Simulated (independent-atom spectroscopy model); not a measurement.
## X-ray fluorescence of NbIr

Material: NbIr, density 15.11 g/cm³ (from a cell in the Crystallography Open Database). Simulated primary fluorescence of a thick homogeneous sample (Sherman equation, xraylib cascade cross sections); no secondary enhancement or detector response. Only a fixed set of main lines is modelled (Kα, Kβ; from Sc Lℓ, Lη, Lα, Lβ1-4,6,15, Lγ1-3; from Gd Mα and Mβ, which are rough), and Siegbahn partners within 80 eV are merged at their weighted mean. Lines under 1 keV or 0.3 % are left out.

Conditions: 12 keV photons, incidence 30°, take-off 60° from the surface.

| energy (keV) | assignment | relative intensity | depth (μm) |
| --- | --- | --- | --- |
| 1.979 | Ir Mα1,2 | 3.5 | 0.46 |
| 2.052 | Ir Mβ | 0.92 | 0.44 |
| 8.041 | Ir Lℓ | 4.2 | 1.4 |
| 9.167 | Ir Lα1,2 | 100.0 | 1.6 |
| 10.525 | Ir Lβ6 | 1.3 | 1.8 |
| 10.919 | Ir Lβ2,15 | 21.0 | 1.9 |

The depth is the 1/e sampling depth of each line in this geometry.

No peak is listed for Nb: its lines are not excited, lie outside the range or fall under the cut.
